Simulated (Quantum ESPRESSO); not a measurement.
## CrSBr under changes of volume

One of the cells (23.554 Å³/atom); the others are scaled copies at fixed shape and fractional positions:

```
Br Cr S
1.0
     3.54046    0.00000    0.00000
     0.00000    4.75547    0.00000
     0.00000    0.00000    8.39404
Br Cr S
2 2 2
Cartesian
  1.7702 2.3777 2.8040
  0.0000 0.0000 5.5901
  0.0000 2.3777 1.0178
  1.7702 0.0000 7.3762
  0.0000 0.0000 0.5918
  1.7702 2.3777 7.8023
```

The cell is a database's computed one.

| Property | Result |
| --- | --- |
| Program | Quantum ESPRESSO 7.5 |
| Functional | LDA |
| Potentials or basis | GBRV 1.5 LDA |
| Cutoff | 612 eV |
| Density cutoff | 4898 eV |
| k mesh | 4 × 3 × 2 |
| Occupations | fermi-dirac, width 0.05 eV |
| Spin | collinear spin, ferromagnetic start |
| Starting moments | [0.0, 0.0, 3.0, 3.0, 0.0, 0.0] μB |

```tsv
volume (Å³/atom)	energy over the lowest point (meV/atom)	pressure (GPa)
22.141	0.00	-1.1
22.612	?	?
23.083	14.85	-3.9
23.554	28.09	-5.1
24.026	44.64	-6.2
24.497	64.13	-7.1
24.968	86.19	-7.9
```

What does the run at 22.612 Å³/atom give?

Energy over the lowest point 5.33 meV/atom; pressure -2.6 GPa.

Worked out: A Birch-Murnaghan fit of order 3 (a polynomial in V^(-2/3)) to the other rows has its minimum at 21.84 Å³/atom, just outside them, with B0 = V·E''(V) = 80 GPa and B' = 4.5 at fixed shape and positions, which overstates the stiffness. It gives 5.34 meV/atom at 22.612 Å³/atom, against the run's 5.33, and -dE/dV = -2.6 GPa, against -2.6.

Energies are extrapolated to zero smearing.

Caveats: all runs use coarse meshes; only a ferromagnetic start was run, and an antiferromagnetic order may lie lower in energy.

Run times: 7 timed runs behind this (LDA single point; inputs of 6 atoms) took 91 s to 1.7 min of wall time each (median 95 s), on 2 MPI ranks of Arm Neoverse V1. Launch command: `OMP_NUM_THREADS=1 mpirun -n 2 pw.x -in pw.in > pw.out`. The hosts were shared with other jobs, which can slow a run.
